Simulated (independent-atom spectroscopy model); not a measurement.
Simulated for a thin foil from relativistic binary-encounter-Bethe cross sections with tabulated yields, Coster-Kronig feeding and branching; no absorption or detector response. Only a fixed set of main lines is modelled (Kα, Kβ; from Sc Lℓ, Lη, Lα, Lβ1-4,6,15, Lγ1-3; from Gd Mα and Mβ, which are rough), and Siegbahn partners within 80 eV are merged at their weighted mean. Lines under 0.5 % are left out. Conditions: 200 keV beam, spectrum up to 20 keV.

Question: Which composition gives this spectrum?

```csv
energy (keV),relative intensity
1.487,100.0
1.554,1.3
3.954,1.1
4.465,28.3
4.827,12.6
4.897,5.0
5.157,4.5
5.531,2.0
5.804,1.1
```

In this model the signal per atom, relative to the largest, is 0.883 for the peak at 1.487, 1.00 for the peak at 4.465.

A. BaAl₄
B. Ba₇Al₁₃
C. BaAl
D. Ba₄Al₅

Answer: A. Assignments: 1.487 Al Kα1,2, 1.554 Al Kβ1,3, 3.954 Ba Lℓ, 4.465 Ba Lα1,2, 4.827 Ba Lβ1, 4.897 Ba Lβ3,4, 5.157 Ba Lβ2,15, 5.531 Ba Lγ1, 5.804 Ba Lγ2,3. Intensity over signal per atom gives Al 100.0/0.883 ≈ 110, Ba 28.3/1.00 ≈ 28, in the ratio 4 : 1.
